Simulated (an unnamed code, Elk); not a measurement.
## Density of states of ZrS

```
Zr S
1.0
     0.00000    2.62351    2.62351
     2.62351    0.00000    2.62351
     2.62351    2.62351    0.00000
Zr S
1 1
Direct
  0.00000 0.00000 0.00000
  0.50000 0.50000 0.50000
```

Structure from Materials Project entry mp-1925 (possibly hypothetical), not relaxed further.

Theory: Elk 11.2.3 with local patches, DFT, PBE, all-electron APW+lo, Dirac cores, scalar-relativistic bands.

The runs use a Γ-centred 10×10×10 k mesh, Fermi–Dirac smearing of 0.0544 eV, R·Kmax = 8 on the mean sphere radius, lmax = 10, no spin polarisation; Elk's stock basis has no local orbital for empty d or f shells, so empty levels can lie too high; the unnamed code's LAPW agrees with Elk's plain run of this crystal in finding no gap (where the two part, Elk's levels and gaps are left out).

States per eV and cell, averaged over 0.4 eV, from -5.9 to 3.9 eV, with energies (bin centres) from the Fermi level; empty bins are left out. The partial columns, the largest 5 alone, are parts inside the muffin-tin spheres by angular momentum, or the part between the spheres (interstitial), summed over atoms of an element.

```csv
E (eV),total,Zr d,interstitial,S p,S d,S s
-5.8,3.78,0.52,1.43,1.70,0.01,0.01
-5.4,2.64,0.33,0.99,1.22,0.01,0.00
-5.0,1.60,0.16,0.59,0.78,0.01,0.00
-4.7,0.78,0.07,0.28,0.40,0.00,0.00
-4.3,0.25,0.02,0.08,0.13,0.00,0.00
-3.9,0.06,0.00,0.02,0.03,0.00,0.00
-3.5,0.01,0.00,0.00,0.00,0.00,0.00
-3.1,0.07,0.03,0.04,0.00,0.00,0.00
-2.7,0.19,0.07,0.09,0.02,0.01,0.00
-2.3,0.31,0.12,0.14,0.03,0.01,0.00
-2.0,0.44,0.18,0.20,0.04,0.02,0.00
-1.6,0.62,0.27,0.27,0.05,0.03,0.00
-1.2,0.81,0.37,0.33,0.06,0.03,0.00
-0.8,0.99,0.47,0.39,0.07,0.04,0.00
-0.4,1.24,0.62,0.46,0.08,0.05,0.01
0.0,1.32,0.70,0.46,0.07,0.05,0.01
0.4,1.44,0.81,0.46,0.07,0.06,0.01
0.7,2.10,1.26,0.61,0.11,0.07,0.02
1.1,2.66,1.68,0.71,0.13,0.07,0.02
1.5,2.81,1.81,0.69,0.17,0.06,0.02
1.9,2.92,1.93,0.66,0.16,0.06,0.03
2.3,2.13,1.37,0.47,0.12,0.05,0.04
2.7,1.60,0.81,0.44,0.11,0.06,0.08
3.1,1.71,0.83,0.50,0.10,0.06,0.11
3.4,1.21,0.51,0.41,0.09,0.04,0.08
3.8,1.11,0.36,0.45,0.10,0.05,0.06
```

(1) Which of the resolved shells contributes most within 0.3 eV of the Fermi level?

Results:

(1) Zr d, with 54 % of all states there; S p follows with 5 %.

Wall-clock with 2 atoms in the input: unnamed code, 19 s, on one thread (processor not recorded). Time covers all that its run computed. The unnamed code was a development build.
